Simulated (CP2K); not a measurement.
# PBE/SZV on K2Se: a test of settings, part 2 of 2

Which settings matter? One reference run, then one change at a time; some changes are unwise on purpose.

CP2K 2026.2. The steps go on from the part before.

## (6) Change: EPS_SCF = 1e-4

The input, run.inp:

```
&GLOBAL
 PROJECT run
 RUN_TYPE ENERGY_FORCE
 PRINT_LEVEL LOW
&END GLOBAL
&FORCE_EVAL
 METHOD QS
 STRESS_TENSOR ANALYTICAL
 &DFT
  BASIS_SET_FILE_NAME BASIS_MOLOPT
  POTENTIAL_FILE_NAME GTH_POTENTIALS
  &QS
   EXTRAPOLATION USE_GUESS
  &END QS
  &MGRID
   CUTOFF 500
   REL_CUTOFF 50
  &END MGRID
  &XC
   &XC_FUNCTIONAL PBE
   &END XC_FUNCTIONAL
  &END XC
  &KPOINTS
   SCHEME MONKHORST-PACK 5 5 5
   SYMMETRY F
   FULL_GRID F
  &END KPOINTS
  &SCF
   ADDED_MOS 9
   EPS_SCF 1e-4
   MAX_SCF 80
   &DIAGONALIZATION
   &END DIAGONALIZATION
   &MIXING
    METHOD BROYDEN_MIXING
    ALPHA 0.3
   &END MIXING
   &SMEAR
    METHOD FERMI_DIRAC
    ELECTRONIC_TEMPERATURE [K] 232
   &END SMEAR
   &PRINT
    &ITERATION_INFO
    &END ITERATION_INFO
   &END PRINT
  &END SCF
  &PRINT
   &BAND_STRUCTURE
    FILE_NAME bands.bs
    ADDED_MOS 6
    &KPOINT_SET
     UNITS B_VECTOR
     SPECIAL_POINT 0.00000000 0.00000000 0.00000000
     NPOINTS 0
    &END KPOINT_SET
    &KPOINT_SET
     UNITS B_VECTOR
     SPECIAL_POINT 0.50000000 0.00000000 0.50000000
     NPOINTS 0
    &END KPOINT_SET
    &KPOINT_SET
     UNITS B_VECTOR
     SPECIAL_POINT 0.62500000 0.25000000 0.62500000
     NPOINTS 0
    &END KPOINT_SET
    &KPOINT_SET
     UNITS B_VECTOR
     SPECIAL_POINT 0.37500000 0.37500000 0.75000000
     NPOINTS 0
    &END KPOINT_SET
    &KPOINT_SET
     UNITS B_VECTOR
     SPECIAL_POINT 0.50000000 0.50000000 0.50000000
     NPOINTS 0
    &END KPOINT_SET
    &KPOINT_SET
     UNITS B_VECTOR
     SPECIAL_POINT 0.50000000 0.25000000 0.75000000
     NPOINTS 0
    &END KPOINT_SET
    &KPOINT_SET
     UNITS B_VECTOR
     SPECIAL_POINT 0.00000000 0.50000000 0.50000000
     NPOINTS 0
    &END KPOINT_SET
   &END BAND_STRUCTURE
  &END PRINT
 &END DFT
 &SUBSYS
  &CELL
   A 5.43125771 0.00000000 0.00000000
   B 2.71562885 4.70360715 0.00000000
   C 2.71562885 1.56786905 4.43460335
  &END CELL
  &COORD
   SCALED
   K 0.25000000 0.25000000 0.25000000
   K 0.75000000 0.75000000 0.75000000
   Se -0.00000000 -0.00000000 0.00000000
  &END COORD
  &KIND K
   BASIS_SET SZV-MOLOPT-SR-GTH
   POTENTIAL GTH-PBE
  &END KIND
  &KIND Se
   BASIS_SET SZV-MOLOPT-SR-GTH
   POTENTIAL GTH-PBE
  &END KIND
 &END SUBSYS
 &PRINT
  &STRESS_TENSOR
  &END STRESS_TENSOR
  &FORCES
  &END FORCES
 &END PRINT
&END FORCE_EVAL
```

Started as:

```
$ cp2k.psmp -i run.inp
```

Standard output, cut to the lines that bear on the results:

```text
[...]
 CP2K| version string:                                       CP2K version 2026.2
[...]
                             - Atoms:                                          3
[...]
                             - Spherical basis functions:                     14
[...]
 Number of electrons:                                                         24
[...]
     1 NoMix/Diag. 0.30E+00    0.4     0.83246343       -66.1085529730 -6.61E+01
[...]
     9 Broy./Diag. 0.30E+00    0.5     0.00001083       -65.9754488839 -3.52E-04
  *** SCF run converged in     9 steps ***
[...]
  Overlap energy of the core charge distribution:               0.00000000000000
  Self energy of the core charge distribution:               -134.16096420540029
  Core Hamiltonian energy:                                     32.10590133346456
  Hartree energy:                                              47.00430205985445
  Exchange-correlation energy:                                -10.92468807184147
  Electronic entropic energy:                                  -0.00000000000540
  Fermi energy:                                                 0.13276715100321
  Total energy:                                               -65.97544888392810
  Total energy (extrapolated to T->0):                        -65.97544888392540
[...]
 ENERGY| Total FORCE_EVAL ( QS ) energy [hartree]            -65.975582812214000
 FORCES| Atomic forces [hartree/bohr]
 FORCES|   Atom     x               y               z               |f|
 FORCES|      1  1.33395913E-08  3.47357982E-08  2.45721037E-08   4.45904547E-08
 FORCES|      2 -1.33395770E-08 -1.19571269E-08 -8.46539607E-09   1.98136349E-08
 FORCES|      3 -2.41114287E-14 -2.27856484E-08 -1.61118827E-08   2.79066038E-08
 FORCES| Sum    -9.81417705E-15 -6.97707514E-12 -5.17505798E-12
 FORCES| Total atomic force                                       8.68682329E-12
 STRESS| Analytical stress tensor [bar]
 STRESS|                        x                   y                   z
 STRESS|      x        1.73748490278E+04  -4.17956970843E-02  -2.95540157531E-02
 STRESS|      y       -4.17956970843E-02   1.73748998424E+04  -4.24001465045E-02
 STRESS|      z       -2.95540157531E-02  -4.24001465045E-02   1.73749297694E+04
 STRESS| 1/3 Trace                                             1.73748928799E+04
 STRESS| Determinant                                           5.24525259417E+12
[...]
```

It took 6 s on 2 threads of Arm Neoverse V1, shared host; peak memory 0.37 GiB.

Against the reference run the gap moves by 0.00 eV and the energy by 0.0 meV/atom.

## (7) Change: KPOINTS = 7x7x7

Changes to run.inp since step 6:

```diff
@@ -23,3 +23,3 @@
   &KPOINTS
-   SCHEME MONKHORST-PACK 5 5 5
+   SCHEME MONKHORST-PACK 7 7 7
    SYMMETRY F
@@ -29,3 +29,3 @@
    ADDED_MOS 9
-   EPS_SCF 1e-4
+   EPS_SCF 1e-6
    MAX_SCF 80
```

Started as:

```
$ cp2k.psmp -i run.inp
```

Standard output, cut to the lines that bear on the results:

```text
[...]
 CP2K| version string:                                       CP2K version 2026.2
[...]
                             - Atoms:                                          3
[...]
                             - Spherical basis functions:                     14
[...]
 Number of electrons:                                                         24
[...]
     1 NoMix/Diag. 0.30E+00    0.5     0.83231617       -66.1085529730 -6.61E+01
[...]
    11 Broy./Diag. 0.30E+00    0.7     0.00000051       -65.9756492382 -6.90E-06
  *** SCF run converged in    11 steps ***
[...]
  Overlap energy of the core charge distribution:               0.00000000000000
  Self energy of the core charge distribution:               -134.16096420540029
  Core Hamiltonian energy:                                     32.10523252003043
  Hartree energy:                                              47.00447047982029
  Exchange-correlation energy:                                -10.92438803265357
  Electronic entropic energy:                                  -0.00000000000285
  Fermi energy:                                                 0.13299556595797
  Total energy:                                               -65.97564923820599
  Total energy (extrapolated to T->0):                        -65.97564923820457
[...]
 ENERGY| Total FORCE_EVAL ( QS ) energy [hartree]            -65.975652607318708
 FORCES| Atomic forces [hartree/bohr]
 FORCES|   Atom     x               y               z               |f|
 FORCES|      1  1.33346154E-08  3.53402855E-08  2.49995959E-08   4.52959991E-08
 FORCES|      2 -1.33345759E-08 -1.17828674E-08 -8.34220254E-09   1.96529698E-08
 FORCES|      3 -2.65184799E-14 -2.35645607E-08 -1.66626590E-08   2.88605739E-08
 FORCES| Sum     1.29699529E-14 -7.14259715E-12 -5.26567347E-12
 FORCES| Total atomic force                                       8.87379171E-12
 STRESS| Analytical stress tensor [bar]
 STRESS|                        x                   y                   z
 STRESS|      x        1.74906499300E+04  -4.18015061076E-02  -2.95581440098E-02
 STRESS|      y       -4.18015061076E-02   1.74907016999E+04  -4.23166763990E-02
 STRESS|      z       -2.95581440098E-02  -4.23166763990E-02   1.74907315681E+04
 STRESS| 1/3 Trace                                             1.74906943994E+04
 STRESS| Determinant                                           5.35083002469E+12
[...]
```

Run time: 9 s. Hardware: 2 threads of Arm Neoverse V1, shared host; peak memory 0.38 GiB.

Against the reference run the gap moves by 0.00 eV and the energy by -0.6 meV/atom.

## (8) Change: KPOINTS = 1x1x1

Changes to run.inp since step 7:

```diff
@@ -23,3 +23,3 @@
   &KPOINTS
-   SCHEME MONKHORST-PACK 7 7 7
+   SCHEME MONKHORST-PACK 1 1 1
    SYMMETRY F
```

Started as:

```
$ cp2k.psmp -i run.inp
```

Standard output, cut to the lines that bear on the results:

```text
[...]
 CP2K| version string:                                       CP2K version 2026.2
[...]
                             - Atoms:                                          3
[...]
                             - Spherical basis functions:                     14
[...]
 Number of electrons:                                                         24
[...]
     1 NoMix/Diag. 0.30E+00    0.3     2.05375104       -66.1085529730 -6.61E+01
[...]
    24 Broy./Diag. 0.30E+00    0.4     0.00000028       -65.8372715516 -9.00E-08
  *** SCF run converged in    24 steps ***
[...]
  Overlap energy of the core charge distribution:               0.00000000000000
  Self energy of the core charge distribution:               -134.16096420540029
  Core Hamiltonian energy:                                     32.34819940977540
  Hartree energy:                                              46.94623368331036
  Exchange-correlation energy:                                -10.96799464161640
  Electronic entropic energy:                                  -0.00274579684811
  Fermi energy:                                                 0.14877832564728
  Total energy:                                               -65.83727155161360
  Total energy (extrapolated to T->0):                        -65.83589865318955
[...]
 ENERGY| Total FORCE_EVAL ( QS ) energy [hartree]            -65.837271475116665
 FORCES| Atomic forces [hartree/bohr]
 FORCES|   Atom     x               y               z               |f|
 FORCES|      1  1.28388980E-08  8.03786151E-09  5.68519212E-09   1.61791820E-08
 FORCES|      2 -1.28389003E-08 -7.43492485E-09 -5.25904561E-09   1.57408077E-08
 FORCES|      3 -3.57439919E-15 -6.02993890E-10 -4.26390450E-10   7.38519091E-10
 FORCES| Sum    -5.84750682E-15 -5.72282562E-14 -2.43940645E-13
 FORCES| Total atomic force                                       2.50631812E-13
 STRESS| Analytical stress tensor [bar]
 STRESS|                        x                   y                   z
 STRESS|      x        4.44209417536E+04  -3.84180970281E-02  -2.71659569790E-02
 STRESS|      y       -3.84180970281E-02   4.44211903102E+04  -1.47392903301E-02
 STRESS|      z       -2.71659569790E-02  -1.47392903301E-02   4.44212007500E+04
 STRESS| 1/3 Trace                                             4.44211109379E+04
 STRESS| Determinant                                           8.76532951476E+13
[...]
```

Run time: 12 s. Hardware: 2 threads of Arm Neoverse V1, shared host; peak memory 0.37 GiB.

Against the reference run the gap moves by -0.79 eV and the energy by +1254.5 meV/atom.

## (9) Results

What follows sums up all 2 parts.

| change | ends | gap (eV) | energy (meV/atom) | pressure (GPa) | time |
| --- | --- | --- | --- | --- | --- |
| none | converged | 0.83 | 0 | 1.7 | 7.1 s |
| CUTOFF = 120 | converged | 0.00 | 0.0 | 0.0 | 4.2 s |
| REL_CUTOFF = 80 | converged | 0.00 | 0.0 | 0.0 | 8.6 s |
| ELECTRONIC_TEMPERATURE = 50 | converged | 0.00 | 0.0 | 0.0 | 7.1 s |
| EPS_SCF = 1e-4 | converged | 0.00 | 0.0 | 0.0 | 6 s |
| KPOINTS = 7x7x7 | converged | 0.00 | -0.6 | 0.0 | 9 s |
| KPOINTS = 1x1x1 | converged | -0.79 | +1254.5 | +2.7 | 12 s |

The first row holds values, the others changes from it. Keys are the program's: temperature in eV (tblite) or K (CP2K), cutoffs in Ry, CUTOFP in Å. Among the numerical settings, KPOINTS = 1x1x1 moves the energy most (+1254.5 meV/atom). The changed runs test settings; they are no properties of the crystal.
